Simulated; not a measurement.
# Cu (Fm-3m): notebook, part 3 of 3

### Step 5. Density of states, PBE0+D4+U, non-collinear spin, program default start, spin-orbit coupling

run.py

```python
import json

import ase.io
import numpy as np
import spglib

import dft as az

atoms = ase.io.read("Cu.cif")
cell, frac, numbers = spglib.find_primitive((atoms.cell[:], atoms.get_scaled_positions(), atoms.numbers), symprec=1e-5)
atoms = ase.Atoms(numbers, cell=cell, scaled_positions=frac, pbc=True)

calculation = (
    az.Crystal.from_ase(atoms)
    .calculation()
    .kpoints(9, 9, 9)
    .functional("pbe0", dispersion="d4")
    .pseudopotentials(kind="paw_fr")
    .hubbard(double_counting="fll")
    .hubbard("Cu", "d", u_eff=1.0)
    .spin("noncollinear", soc=True)
    .scf(extra_bands=6)
    .occupations(method="gaussian", width=0.02)
    .density_of_states(energy_step=0.05, projected=False)
    .forces()
    .stress()
    .band_table(publish=True)
)
outcome = calculation.run(threads=2, events_out="events.jsonl")

report = outcome.report
for line in open("events.jsonl"):
    event = json.loads(line)
    if event["event"] == "scf_iter":
        d = event["data"]
        print(f"SCF {d['iter']:3d}  HF = {d['harris_foulkes_ev']:.6f} eV  dr2 = {d['dr2_ev']:.2e} eV")
    elif event["event"] in ("relax_step", "md_step"):
        d = event["data"]
        print(f"{event['event']} {d['step']:3d}  E = {d['lagrangian_ev']:.6f} eV")
np.set_printoptions(precision=5, suppress=True, linewidth=110)
print("converged:", report["converged"], "after", report["n_iterations"], "iterations")
print(f"free energy {report['free_energy_ev']:.6f} eV, Fermi level {report['fermi_energy_ev']:.4f} eV")
for key in ("band_edges_ev", "magnetization_mub", "site_moments_mub", "site_moments_nc_mub", "forces_ev_ang",
                "stress_gpa"):
    if report.get(key) is not None:
        print(key, np.array(report[key]), sep="\n")
```

Cu.cif is that of step 4.

Potentials or basis: as the typed override names.

On the command line:

```
> python run.py
```

Wall time 4.7 min (2 threads of Arm Neoverse V1, shared host); peak memory 1.6 GiB.

Results (log left out):

```yaml
Free_energy: -6624.5883 eV
Pressure: -4.6 GPa
Band_gap_on_the_k_mesh: none (metal or under the smearing width)
Net_moment: 0.00 μB per cell
Absolute_moment: 0.00 μB per cell
Density_of_states_at_the_Fermi_level: 0.19 states/eV per cell
```

Levels at points of the mesh, in eV from the Fermi level:
```tsv
k point	band 17	band 18	band 19	band 20	band 21	band 22	band 23	band 24
(0.00, 0.00, 0.00)	-4.75	-4.75	-4.75	-4.75	23.81	23.81	26.58	26.58
```

States per cell in windows of 1 eV (zero at the Fermi level; states under -8 eV left out):
| from (eV) | total |
| --- | --- |
| -8.0 | 0.87 |
| -7.0 | 2.24 |
| -6.0 | 2.99 |
| -5.0 | 3.18 |
| -4.0 | 0.92 |
| -3.0 | 0.21 |
| -2.0 | 0.18 |
| -1.0 | 0.19 |
| 0.0 | 0.21 |
| 1.0 | 0.20 |
| 2.0 | 0.20 |
| 3.0 | 0.18 |
| 4.0 | 0.14 |
| 5.0 | 0.14 |
| 6.0 | 0.26 |
| 7.0 | 0.28 |

Moments on the atoms (μB; x, y, z):
```
Cu  0.00 0.00 0.00
```

Caveat: the pressure holds a Pulay correction of +0.4 GPa for the finite cutoff; pairwise dispersion overbinds metals, which lowers pressure and volume; the U is typed as a test and isn't derived for this compound; the thresholds are loose for stress.
